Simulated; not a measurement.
Crystal: MnAu.

```xyz
2
Lattice="3.2078 0.0000 0.0000 0.0000 3.2078 0.0000 0.0000 0.0000 3.2078" Properties=species:S:1:pos:R:3 pbc="T T T"
Au    0.0000    0.0000    0.0000
Mn    1.6039    1.6039    1.6039
```

The cell comes from a database or a generator and needn't be the stable form of this composition.

Base run:

```yaml
Program: an electronic-structure code
Functional: PBEsol
Potentials_or_basis: all-electron LAPW, non-relativistic
Cutoff: 252 eV (chosen from the basis error)
Basis_error_allowed: 0.001 eV/atom
k_mesh: 8 × 8 × 8
Occupations: fermi-dirac, width 0.05 eV
Spin: collinear spin, ferromagnetic start
Starting_moments: "[0.0, 4.0] μB"
```

Its results: pressure 8.2 GPa; net moment 3.92 μB per cell; site moments Au +0.03; Mn +3.85 μB.

Problem. The run is repeated on the same cell with these changes: potentials or basis from all-electron LAPW, non-relativistic to all-electron LAPW, inner shells corrected to Dirac's equation. What comes out?

Solution. Pressure -6.0 GPa; net moment 4.06 μB per cell; site moments Au +0.06; Mn +3.94 μB.

Caveats: relativity is left out, which matters for the heavier elements (some runs).

Run times: of two timed runs behind this (PBEsol band structure; inputs of 2 atoms), the shorter took 21 s of wall time and the longer 23 s, on 2 threads of Arm Neoverse V1. Launch command: `dft run input.yaml --threads 2 --pin off --max-ram 6144MiB --backend cpu --events-out ev --progress --plain --runs-dir out`. The hosts were shared, and the program was a development build.
